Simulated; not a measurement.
Troubleshooting: Li$_{2}$O

We look at Li$_{2}$O: a measured crystal structure (space group Fm-3m), with 3 atoms per cell. Source: COD entry 4121514; it may be a high-temperature, high-pressure or metastable form.

Method: DFT, PBE, PAW, plane waves, scalar-relativistic.

```yaml
crystal:
  lattice:
    - [0.0, 2.307, 2.307]
    - [2.307, 0.0, 2.307]
    - [2.307, 2.307, 0.0]
  atoms:
    - { symbol: Li, position: [0.25, 0.25, 0.25] }
    - { symbol: Li, position: [0.75, 0.75, 0.75] }
    - { symbol: O, position: [0.5, 0.5, 0.5] }
hamiltonian:
  xc: pbe
  pseudopotentials: { kind: paw }
basis:
  ecutwfc: 420
kpoints:
  mp_grid: { grid: [8, 8, 8] }
scf:
  occupations: { method: fermi_dirac, width: 0.1 }
  lower_state_search: "off"
  algorithm: density_mixing
  max_iter: 40
  mixing: { algorithm: anderson, ndim: 1, beta: 0.7, preconditioner: none }
output:
  forces: true
  stress: true
```

The starting density is a sum of atomic densities corrected by a trained network, so it is already close to self-consistency.

Gaps of semilocal functionals run low against measured ones.

Wall time and machine: 3.8 s on 2 threads of x86-64 server CPU (shared host), peak memory 0.25 GiB.

| iteration | Harris–Foulkes energy + 980 (eV) | density residual (eV) |
| --- | --- | --- |
| 1 | 0.1375 | 1.14e-05 |
| 2 | 0.1375 | 9.68e-05 |
| 3 | 0.1375 | 1.46e-04 |
| 4 | 0.1375 | 2.56e-04 |
| 5 | 0.1374 | 4.34e-04 |
| 6 | 0.1373 | 7.44e-04 |
| 8 | 0.1370 | 2.17e-03 |
| 12 | 0.1327 | 1.84e-02 |
| 15 | 0.1132 | 9.15e-02 |
| 19 | -0.0697 | 7.69e-01 |
| 22 | -0.8356 | 3.77e+00 |
| 26 | -6.2199 | 2.46e+01 |
| 29 | -19.5686 | 5.74e+01 |
| 33 | -33.6815 | 9.00e+01 |
| 36 | -26.6927 | 9.53e+01 |
| 37 | -36.3038 | 9.56e+01 |
| 38 | -26.9122 | 9.60e+01 |
| 39 | -36.5043 | 9.61e+01 |
| 40 | -26.9788 | 9.62e+01 |

The run ends with: did not converge after 40 iterations: dr2 = 9.62e1 (threshold 1.00e-7), under the density mixer `anderson` [...]

Question: What is going wrong, and which changes make it converge?

Answer: The residual grows instead of falling: it starts at 1.1e-05 eV and lies around 9e+01 eV in the last third of the run, so the iteration is unstable (each step overshoots). The setting at fault is “linear mixing, β 0.7, no preconditioner”: with the default settings (MSR1 mixing, preconditioner none) the same cell converges in 6 iterations, with a gap of 5.00 eV on the k-mesh. Simple mixing is stable only while β stays under 2 divided by the largest eigenvalue of the (preconditioned) dielectric matrix; here it overshoots. Changes that cure it: β lowered to 0.175 (15 iterations); mixing history raised to 8 (5 iterations); a switch to direct minimisation allowed after 20 iterations, with a limit of 100 (25 iterations). No help: iteration limit raised to 200 (cycles, last residual 1e+02 eV).
